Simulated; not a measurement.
# CaAlSiH: moving Ca off its site

CaAlSiH, P3m1, a = 4.143 Å, c = 4.698 Å (as given, not relaxed at this level: -3.7 GPa, forces to 0.04 eV/Å). The structure is a Materials Project entry; whether it is the stable form wasn't checked. The program: LDA, PAW, 420 eV, Γ-centred 9×9×8 mesh on 4 atoms, Gaussian smearing 0.03 eV; no spin polarisation.

```yaml
crystal:
  lattice:
    - [4.14328, 0.00000, 0.00000]
    - [-2.07164, 3.58819, 0.00000]
    - [0.00000, 0.00000, 4.69823]
  atoms:
    - { symbol: Ca, position: [0.00000, 0.00000, 0.99992] }
    - { symbol: Al, position: [0.66667, 0.33333, 0.45711] }
    - { symbol: Si, position: [0.33333, 0.66667, 0.56589] }
    - { symbol: H, position: [0.66667, 0.33333, 0.08378] }
```

Atom 1 (Ca) moves by x along the unit vector (0.000, 0.000, 1.000), with its periodic images; all else is held. y is the free energy of the cell over the start, F the force along the path summed over the moved atoms.

```tsv
x (Å)	y (meV)	F (eV/Å)
-0.1000	12.29	0.26
-0.0750	6.66	0.19
-0.0500	2.73	0.12
-0.0250	0.51	0.05
0.0000	0.00	-0.01
0.0250	?	?
0.0500	4.08	-0.15
0.0750	8.66	-0.22
0.0875	11.59	-0.25
0.1000	14.95	-0.29
```

Question: Fit y = c1 x + c2 x² + c3 x³ to the energies of the other rows, give the force constant, and predict energy and force of the missing row.

Answer: Least squares on the rows shown. y = 13.51 x + 1362 x² − 22.63 x³. The force constant is 2 c2 = 2.72 eV/Å², for the cell as given, at -3.7 GPa (for all images moving together, not for a lone atom). The force −dy/dx at the missing row is -0.08 eV/Å (computed -0.08). At x = 0.0250 the fit asked for gives 1.19 meV. The run gave 1.19 meV, the same to the digits shown.

Cost: 9 of the runs behind this (LDA single point; inputs of 4 atoms) took 7 to 7.4 s of wall time each (median 7.3 s), on one thread (processor not recorded). The program was a development build.
